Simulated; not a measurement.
# RbBH4: a single-point run

Aim: a sound single-point run of RbBH4. The structure is shown as the input types it.

Computed with an electronic-structure code (density functional or hybrid calculation with the settings of its input, plane waves (as first typed), unless a step's input says otherwise).

### Step 1. The system as given

The structure is cubic, space group F-43m (No. 216). Conventional cell: a = 6.933 Å, b = 6.933 Å, c = 6.933 Å, α = 90.00°, β = 90.00°, γ = 90.00°. Rb (site symmetry -43m) is surrounded by 12 H at 2.93 Å. Around B (site symmetry -43m) lie 4 H at 1.22 Å. H (site symmetry 3m) has 1 B at 1.22 Å as nearest neighbours.

Structure file:

```cif
data_structure
_symmetry_space_group_name_H-M 'F-43m'
_symmetry_Int_Tables_number 216
_cell_length_a 6.9327
_cell_length_b 6.9327
_cell_length_c 6.9327
_cell_angle_alpha 90.000
_cell_angle_beta 90.000
_cell_angle_gamma 90.000
_cell_volume 333.21
loop_
_atom_site_label
_atom_site_type_symbol
_atom_site_symmetry_multiplicity
_atom_site_Wyckoff_symbol
_atom_site_fract_x
_atom_site_fract_y
_atom_site_fract_z
_atom_site_occupancy
Rb1 Rb 4 a 0.00000 0.00000 0.00000 1
B1 B 4 b 0.50000 0.00000 0.00000 1
H1 H 16 e 0.10197 0.39803 0.10197 1
```

### Step 2. The calculation

input.yaml reads:

```yaml
crystal:
  lattice:
    - [0.0, 3.4663650389, 3.4663650389]
    - [3.4663650389, 0.0, 3.4663650389]
    - [3.4663650389, 3.4663650389, 0.0]
  atoms:
    - { symbol: Rb, position: [0.0, 0.0, 0.0] }
    - { symbol: B, position: [0.5, 0.5, 0.5] }
    - { symbol: H, position: [0.6019746669, 0.6019746669, 0.6019746669] }
    - { symbol: H, position: [0.1940759992, 0.6019746669, 0.6019746669] }
    - { symbol: H, position: [0.6019746669, 0.6019746669, 0.1940759992] }
    - { symbol: H, position: [0.6019746669, 0.1940759992, 0.6019746669] }
kpoints:
  mp_grid: { grid: [4, 4, 4] }
hamiltonian:
  xc: pbesol
scf:
  occupations: { method: fixed }
  n_extra_bands: 5
  max_iter: 59
output:
  forces: true
  stress: true
  eigenvalues: true
basis:
  ecutwfc: 80
```

Started as:

```bash
$ dft run input.yaml --threads 4 --pin off --max-ram 4608MiB --backend cpu --events-out ev --progress --plain --runs-dir out
```

What happens when this is run?

The program finished normally, with warnings (cutoff below recommended). Its log warns: «basis.ecutwfc = 80 eV is below the records' recommended 420 eV ...»

The suspect setting: basis.ecutwfc is 80. With so few plane waves the basis is incomplete by a wide margin. The potentials' recommended cutoff is 420 eV.

Run again and compare: delete basis.ecutwfc (the default then holds).

Cost: of two timed runs behind this (inputs of 6 atoms), the shorter took 1.2 s of wall time and the longer 3.2 s, on 4 threads of Intel Xeon at 2.5 GHz (Skylake/Cascade Lake). Of these: PBEsol single point, 3.2 s. The hosts were shared, and the program was a development build.
